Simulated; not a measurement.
**TePd: frozen-core PAW against all-electron methods**

```
Te Pd
1.0
     4.15210    0.00000    0.00000
    -2.07605    3.59582    0.00000
     0.00000    0.00000    5.67190
Te Pd
2 2
Direct
  0.33333 0.66667 0.25000
  0.66667 0.33333 0.75000
  0.00000 0.00000 0.00000
  0.00000 0.00000 0.50000
```

Atoms are numbered in the order listed.

The cell is COD entry 9008909, as deposited and not checked against the literature; nothing was relaxed.

Spin polarisation is left out, and whether a magnetic state lies lower isn't shown here.

Spin–orbit coupling is left out, though it moves levels of the heavy atoms by tenths of an eV or more.

All numbers are computed: DFT, PBEsol, PAW with the program's default frozen-core files, scalar-relativistic; DFT, PBEsol, all-electron PAW with datasets made for the crystal, scalar-relativistic; DFT, PBEsol, all-electron LAPW, scalar-relativistic.

For PAW: a Γ-centred 11×11×7 k mesh, Fermi–Dirac smearing of 0.03 eV, cutoff 420 eV, no spin polarisation; the PAW files were made with PBE, and the program remakes their frozen cores for this functional. The crystal-made all-electron datasets (AE datasets) take a cutoff of 260 eV at this cell. LAPW targets a basis error of 1 meV/atom. The runs share mesh, smearing and spin set-up. Plane-wave (PAW) pressures include the program's estimate of the Pulay term.

Stress and pressure are positive in compression.

No spin–orbit coupling: at heavy atoms the gradients can be off by tens of per cent for that reason.

In a metal, gradients converge slowly with the k mesh: the values move by tens of per cent from one mesh to another, at times in sign, so only the comparison on one mesh counts.

Levels count from the Fermi level.

| quantity | PAW | AE datasets | LAPW |
| --- | --- | --- | --- |
| pressure (GPa) | -0.77 | -0.78 | -0.78 |
| stress xx (GPa) | -0.42 | -0.42 | -0.42 |
| stress zz (GPa) | -1.48 | -1.50 | -1.50 |
| highest filled level at Γ (eV) | -0.309 | -0.310 | -0.310 |
| lowest empty level at Γ (eV) | 0.435 | 0.436 | 0.436 |
| highest filled level at A (eV) | -1.904 | -1.905 | -1.905 |
| lowest empty level at A (eV) | 0.813 | 0.814 | 0.814 |
| highest filled level at H (eV) | -2.004 | -2.004 | -2.004 |
| lowest empty level at H (eV) | 2.049 | 2.049 | 2.049 |
| largest principal field gradient Vzz at Te1 (10²¹ V/m²) | 2.22 | 2.43 | – |
| largest principal field gradient Vzz at Pd3 (10²¹ V/m²) | -2.72 | -2.67 | – |

PAW's pressure differs from the LAPW value by about 0.01 GPa or less.

Cost: 3 timed runs behind this (inputs of 4 atoms) took 38 s to 2.4 min of wall time each, on one thread of Arm Neoverse V2. Launch command: `dft run input.yaml --threads 1 --pin off --max-ram 4096MiB --backend cpu --events-out ev --progress --plain --runs-dir out`. The hosts were shared with other jobs. The program was a development build.
